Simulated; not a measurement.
Zn3In2O6 (R3m) from a database structure was relaxed with 3 functionals, cell and atoms free, the symmetry of the start kept (meshes: PBE 8×8×8, r2SCAN 8×8×8, PBEsol 8×8×8). No spin polarisation and no zero-point or thermal motion.

The PBE result:
```
CELL_PARAMETERS angstrom
1.72579 0.99639 14.12704
-1.72579 0.99639 14.12704
0.00000 -1.99277 14.12704
ATOMIC_POSITIONS crystal
Zn 0.73768 0.73768 0.73768
Zn 0.26187 0.26187 0.26187
Zn 0.86889 0.86889 0.86889
In 0.99975 0.99975 0.99975
In 0.13679 0.13679 0.13679
O 0.08481 0.08481 0.08481
O 0.91600 0.91600 0.91600
O 0.80464 0.80464 0.80464
O 0.18942 0.18942 0.18942
O 0.69130 0.69130 0.69130
O 0.30882 0.30882 0.30882
```

The symmetry is R3m (No. 160, trigonal); a = 3.452 Å, c = 42.381 Å in the conventional setting, 13.25 Å³ an atom. Zn has 4 O at 1.97–2.08 Å; Zn has 4 O at 1.99–2.06 Å; Zn has 4 O at 2.00–2.07 Å; In has 6 O at 2.24–2.25 Å; In has 5 O at 1.99–2.23 Å; O has 3 Zn at 2.08 Å and 1 In at 2.20 Å; O has 4 Zn at 2.00–2.06 Å; O has 3 In at 1.99 Å (further sites aren't listed).

(1) What lattice does r2SCAN give?

(2) How does the cell change with PBEsol?

(3) Held at the r2SCAN cell, what mean stress does PBE find, and does its sign point to its own minimum?

Results:

(1) a = 3.409 Å, c = 41.713 Å; the volume differs by -4.0 % from PBE's. Zn has 4 O at 1.94–2.05 Å; Zn has 4 O at 1.96–2.03 Å; Zn has 4 O at 1.97–2.04 Å (further sites aren't listed).

(2) a = 3.409 Å, c = 41.645 Å; the volume differs by -4.2 % from PBE's. Zn is surrounded by 4 O at 1.93–2.05 Å; Zn is surrounded by 4 O at 1.96–2.03 Å; Zn is surrounded by 4 O at 1.97–2.03 Å (further sites aren't listed).

(3) Yes. PBE +5.83 GPa, and its relaxed volume is +4.2 % from r2SCAN's. Compression counts positive, so a positive stress asks for a larger cell.

Wall-clock times with 11 atoms in the input: PBE band structure, 15 s; PBEsol relaxation, 24 s; PBE relaxation, 26 s; r2SCAN relaxation, 29 s. They ran on one NVIDIA H100 GPU, with 2 threads of AMD EPYC 7R13 (Zen 3). Each time covers all that its run computed. The hosts were shared, so the times are rough. The program was a development build.
